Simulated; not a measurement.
## Ag: equation of state with r2SCAN

Crystal: Ag.

```
Ag
1.0
    -1.65565    1.65565    1.65565
     1.65565   -1.65565    1.65565
     1.65565    1.65565   -1.65565
Ag
1
Direct
  0.00000 0.00000 0.00000
```

This isn't the form of Ag at room conditions, which is fcc.

```yaml
Program: an electronic-structure code
Task: equation of state
Functional: r2SCAN
Potentials_or_basis: all-electron LAPW, scalar-relativistic
Basis_error_allowed: 0.001 eV/atom
k_mesh: 11 × 11 × 11
Occupations: fermi-dirac, width 0.05 eV
Spin: no spin polarisation
```

| Item | Value |
| --- | --- |
| Equilibrium volume | 17.43 Å³/atom |
| Bulk modulus | 102 GPa |
| Pressure derivative of the bulk modulus | 5.7 |

Energy against volume, from the lowest point:
| volume (Å³/atom) | energy (meV/atom) |
| --- | --- |
| 17.065 | 2.48 |
| 17.428 | 0.00 |
| 17.791 | 2.32 |
| 18.154 | 8.85 |
| 18.517 | 19.01 |
| 18.880 | 32.32 |
| 19.243 | 48.39 |

All runs of the series together: 36 s on 1 thread of Arm Neoverse V1, with other jobs on the host.
